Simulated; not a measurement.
# ¹³⁵Ba NMR of the central transition in Ba2HN

Cell: a refined structure from the COD whose atoms were relaxed with PBE, the cell held.

```
Ba H N
1.0
     2.01300    1.16221    6.83100
    -2.01300    1.16221    6.83100
     0.00000   -2.32441    6.83100
Ba H N
2 1 1
Direct
  0.23971 0.23971 0.23971
  0.76029 0.76029 0.76029
  0.00000 0.00000 0.00000
  0.50000 0.50000 0.50000
```

Sites (sets of like atoms) are named by element and the number of their first atom in this list.

All values are calculated (DFT, PBE, plane waves and PAW (field gradients read without the response of the frozen cores, which leaves them typically 4 to 6 % off), scalar-relativistic, 420 eV cutoff, Γ-centred 8×8×8 k-points, Fermi–Dirac smearing 0.05 eV), not measured.

¹³⁵Ba has I = 3/2 and Q = 153.0 mb (Pyykkö 2018); at 28.2 T its Larmor frequency is ν₀ = 120.1 MHz (from the bare nuclear moment; shielding lowers the observed one by a per cent or two). Only the quadrupole interaction is simulated: positions count from each site's isotropic chemical shift, and shift anisotropy, dipolar and J coupling are left out.

Simulated pattern of one Ba site (static powder, Gaussian broadening 8 kHz):

```
offset (kHz)  height
      -109.1       4
      -101.5      80
       -93.9     100
       -86.4      64
       -78.8      51
       -71.2      45
       -63.6      40
       -56.1      38
       -48.5      36
       -40.9      35
       -33.3      33
       -25.7      33
       -18.2      33
       -10.6      32
        -3.0      31
         4.6      26
        12.2      27
        19.7      29
        27.3      31
        34.9      36
        42.5      45
        50.0      71
        57.6      57
        65.2       3
```

Problem. Which |C_Q| and η does the pattern imply?

Solution. The pattern spans 157 kHz before broadening and its centre of gravity is at -30.1 kHz, which fixes P_Q; the places of the horns and steps fix η. That gives P_Q = 12.0 MHz, |C_Q| = 12.0 MHz and η = 0.00. The sign of C_Q can't be read from the pattern.

An axis of threefold or higher order runs through Ba, so V_zz lies along it and η is zero.

Without spin–orbit coupling (the program notes it for Ba) the gradients can shift by some per cent, and by up to a factor of two, as the program warns.

The relaxation (3 steps) took 23 s of wall time (23 s of CPU time) and 0.48 GiB at its peak, on 1 thread of Intel Xeon Platinum 8259CL CPU @ 2.50GHz (Skylake/Cascade Lake) (x86_64; 16 cores open to the job, memory cap 3.0 GiB, no GPU), a shared host with a load of 0.6 a core.
